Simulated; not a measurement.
A plane-wave DFT run (scalar-relativistic PAW potentials unless the input names others): input and command.

```yaml
crystal:
  lattice:
    - [4.91800836, 0.0, 0.0]
    - [0.0, 4.91800836, 0.0]
    - [0.0, 0.0, 8.13663006]
  atoms:
    - { symbol: K, position: [0.5, 0.0, 0.6262203049] }
    - { symbol: K, position: [0.0, 0.5, 0.3737796951] }
    - { symbol: Mg, position: [0.0, 0.0, 0.0] }
    - { symbol: Mg, position: [0.5, 0.5, 0.0] }
    - { symbol: Sb, position: [0.5, 0.0, 0.2084888529] }
    - { symbol: Sb, position: [0.0, 0.5, 0.7915111471] }
basis:
  ecutwfc: 420
kpoints:
  mp_grid: { grid: [6, 6, 4] }
hamiltonian:
  xc: pbe
scf:
  occupations: { method: fermi_dirac, width: 0.3 }
  n_extra_bands: 0
  max_iter: 60
output:
  forces: true
  eigenvalues: true
  stress: true
```

```bash
dft run input.yaml --threads 1 --pin off --max-ram 1331MiB --backend cpu --events-out ev --progress --plain --runs-dir out
```

Task: Will this input run?

Result: The program refuses it, because of too few bands (scf.n_extra_bands: not typed → 0). Also changed, but not at fault: scf.occupations: {"method": "gaussian", "width": 0.02} → {"method": "fermi_dirac", "width": 0.3}. With the sound run's settings it is accepted.

Abridged log:
```
Error: inconsistent input (scf.n_extra_bands, scf.occupations.method): n_bands = 34 leaves no empty band above the 34 bands per channel that the deck's 68 electrons occupy, and the occupations search for the Fermi level (a smearing at a finite width, or tetrahedra): a level found among occupied bands alone can fill a metal as an insulator; raise scf.n_extra_bands until at least 35 bands are solved (omitted, it auto-derives to 46) (see scf.n_extra_bands in the input reference)
```